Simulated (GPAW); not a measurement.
The system is SiO2.

```
Si O
1.0
     5.06339    0.00000    0.00000
     0.21527    5.05881    0.00000
    -2.63933   -2.52940    3.50342
Si O
2 4
Cartesian
  2.5317 0.0000 1.7517
  0.0000 0.0000 0.0000
  2.7125 -1.5095 2.2885
  3.5629 0.2448 0.5368
  2.8201 1.0199 2.9666
  1.0312 0.2448 1.2149
```

The cell comes from a database or a generator and needn't be the stable form of this composition.

```yaml
Program: GPAW 26.7.0
Task: relaxation of cell and atoms
Functional: PBE
Dispersion: D3
Potentials_or_basis: GPAW PAW data sets (gpaw-data 1.2.1)
Cutoff: 800 eV
Basis: pw
k_mesh: 5 × 5 × 5
Occupations: fermi-dirac, width 0.05 eV
Spin: no spin polarisation
```

At the start: pressure 6.5 GPa; volume 14.96 Å³/atom.

Question: Where does the relaxation end?

Answer: Over 14 steps the energy falls by 14.5 meV/atom and the volume is 14.80 Å³/atom (-1.1 %); space group I-42d (No. 122, to 0.05 Å).

Step by step:
| step | energy change (eV) | largest force (eV/Å) | pressure (GPa) | volume (Å³) |
| --- | --- | --- | --- | --- |
| 1 | 0.0000 | 0.5269 | 6.46 | 89.74 |
| 2 | -0.0286 | 0.4307 | 5.05 | 90.13 |
| 3 | -0.0814 | 0.0326 | -0.33 | 91.69 |
| 4 | -0.0815 | 0.0287 | -0.37 | 91.68 |
| 5 | -0.0830 | 0.0164 | -0.79 | 91.31 |
| 6 | -0.0844 | 0.0461 | -0.94 | 90.65 |
| 7 | -0.0856 | 0.0511 | -0.69 | 89.64 |
| 8 | -0.0861 | 0.0207 | -0.18 | 89.04 |
| 9 | -0.0862 | 0.0030 | 0.04 | 88.95 |
| 10 | -0.0862 | 0.0002 | 0.08 | 88.95 |
| 11 | -0.0864 | 0.0131 | 0.20 | 88.96 |
| 12 | -0.0866 | 0.0218 | 0.28 | 88.93 |
| 13 | -0.0869 | 0.0250 | 0.28 | 88.88 |
| 14 | -0.0870 | 0.0144 | 0.15 | 88.79 |

Final structure:
```
Si O
1.0
     5.06226    0.04393    0.00000
     0.25911    5.05582    0.00000
    -2.66069   -2.54987    3.47092
Si O
2 4
Direct
  0.75000 0.25000 0.50000
  0.00000 0.00000 0.00000
  0.87500 0.00907 0.63406
  0.75906 0.12500 0.13406
  0.99093 0.62500 0.86594
  0.37500 0.24094 0.36594
```

Caveat: the k mesh is coarse; the real-space grid changes only in steps as the cell moves.

Time and hardware: the PBE+D3 cell relaxation behind this (6 atoms in its input) took 11 min of wall time on one thread of Arm Neoverse V2. The host was shared, so the time is rough.
